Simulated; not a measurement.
# BaCrO4: O-17 NMR of the central transition

Cell: a computed structure from the Materials Project (it need not be an observed phase).

Space group P2_12_12_1 (No. 19); a = 6.5006, b = 7.1094, c = 7.9255 Å.

```csv
site,Wyckoff,site symmetry,x,y,z
Ba,4a,1,0.7773,0.4093,0.8595
Cr,4a,1,0.7495,0.9120,0.8953
O9,4a,1,0.7157,0.7647,0.0519
O13,4a,1,0.7992,0.7894,0.7253
O17,4a,1,0.4449,0.4454,0.0703
O21,4a,1,0.5414,0.0433,0.8667
```

One atom of each set is listed.

All values are calculated (DFT, r2SCAN, plane waves and PAW, scalar-relativistic, 500 eV cutoff, Γ-centred 4×3×3 k-points, Fermi–Dirac smearing 0.02 eV), not measured.

O-17 has I = 5/2 and Q = -25.58 mb (Pyykkö 2018); at 7.05 T its Larmor frequency is ν₀ = 40.7 MHz. Only the quadrupole interaction is simulated: positions count from each site's isotropic chemical shift, and J coupling is left out, as are shift anisotropy and dipolar coupling, which fast spinning averages.

Q: What does the O-17 spectrum (fast magic-angle spinning) show for each site?

A: 

| site | first shell | C_Q (MHz) | η | P_Q (MHz) | δ_QIS (ppm) | breadth (kHz) |
| --- | --- | --- | --- | --- | --- | --- |
| O9 | 1 Cr at 1.64 Å; also 2 Ba at 2.73–2.98 Å | -1.81 | 0.15 | 1.82 | -12.0 | 1.09 |
| O13 | 1 Cr at 1.64 Å; also 3 Ba at 2.91–3.26 Å | -1.91 | 0.14 | 1.92 | -13.3 | 1.21 |
| O17 | 1 Cr at 1.65 Å; also 3 Ba at 2.74–3.10 Å | -2.12 | 0.16 | 2.13 | -16.4 | 1.50 |
| O21 | 1 Cr at 1.66 Å; also 3 Ba at 2.79–3.02 Å | -2.10 | 0.39 | 2.16 | -16.9 | 1.59 |

δ_QIS = −(ν_Q²/30ν₀²)[I(I+1) − 3/4](1 + η²/3) × 10⁶ ppm with ν_Q = 3|C_Q|/[2I(2I−1)]; it falls as 1/B₀² in ppm, and the breadth as 1/B₀ in kHz.

At O9, O13, O17 and O21 V_zz points along its bond to Cr (within 5°) in each case.

The largest force is 0.3 eV/Å, so the atoms aren't at the calculated equilibrium and relaxing them would move these values.

The run behind this (24 atoms in its input) needed 3.5 min on one thread of Arm Neoverse V1. Command: `dft run input.yaml --threads 1 --pin off --max-ram 2560MiB --backend cpu --events-out ev --progress --plain --runs-dir out`. The host was shared, so the time is rough. The program was a development build.
